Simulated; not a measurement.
# SrTiO3 under strain — field gradients at the nuclei

The cell is a COD entry, relaxed with PBE at fixed cell and then changed (z compressed by 1 %, ions relaxed).

```
Sr Ti O
1.0
    -2.75550    2.75550    3.85902
     2.75550   -2.75550    3.85902
     2.75550    2.75550   -3.85902
Sr Ti O
2 2 6
Direct
  0.75000 0.25000 0.50000
  0.25000 0.75000 0.50000
  0.00000 0.00000 0.00000
  0.50000 0.50000 0.00000
  0.25000 0.25000 0.00000
  0.75000 0.75000 0.00000
  0.72832 0.22832 0.95665
  0.22832 0.27168 0.50000
  0.27168 0.77168 0.04335
  0.77168 0.72832 0.50000
```

Atoms are numbered from 1 in the order listed; like atoms form one site, named after its first atom.

Level of theory: DFT, PBE, plane waves and PAW, scalar-relativistic, 420 eV cutoff, Γ-centred 8×8×8 k-points, Fermi–Dirac smearing 0.02 eV.

Conventions: |V_zz| ≥ |V_yy| ≥ |V_xx|, η = (V_xx − V_yy)/V_zz, C_Q = eQV_zz/h.

⁸⁷Sr: I = 9/2, Q = 305.0 mb; ⁴⁷Ti: I = 5/2, Q = 302.0 mb; ¹⁷O: I = 5/2, Q = -25.58 mb. Q values from Pyykkö, Mol. Phys. 116, 1328 (2018).

Question: Give the quadrupolar parameters of the distinct sites.

Answer: 

```json
{"site": "Sr", "atoms (order as listed)": "1, 2", "first shell": "12 O at 2.62–2.86 Å", "V_zz (10²¹ V/m²)": "-1.60", "η": "0.00", "C_Q (MHz)": "-11.8"}
{"site": "Ti", "atoms (order as listed)": "3, 4", "first shell": "6 O at 1.93–1.96 Å", "V_zz (10²¹ V/m²)": "-1.36", "η": "0.00", "C_Q (MHz)": "-9.96"}
{"site": "O5", "atoms (order as listed)": "5, 6", "first shell": "2 Ti at 1.93 Å, angle 180°; also 4 Sr at 2.76 Å", "V_zz (10²¹ V/m²)": "0.82", "η": "0.00", "C_Q (MHz)": "-0.508"}
{"site": "O7", "atoms (order as listed)": "7, 8, 9, 10", "first shell": "2 Ti at 1.96 Å, angle 170°; also 4 Sr at 2.62–2.86 Å", "V_zz (10²¹ V/m²)": "1.49", "η": "0.25", "C_Q (MHz)": "-0.922"}
```

An axis of threefold or higher order runs through Sr, Ti and O5, so V_zz lies along it and η is zero. At O7 V_zz points along the line of its two bonds (within 1°).

Without spin–orbit coupling (the program notes it for Sr) the gradients can shift by some per cent, and by up to a factor of two, as the program warns. At this changed cell the PBE pressure is 7 GPa.

The relaxation (2 steps) took 4.6 s of wall time (15 s of CPU time) and 0.7 GiB at its peak, on 4 threads of AMD EPYC 9R45 (Zen 5) (x86_64; 16 cores open to the job, memory cap 8.0 GiB, no GPU), a shared host with a load of 0.5 a core.
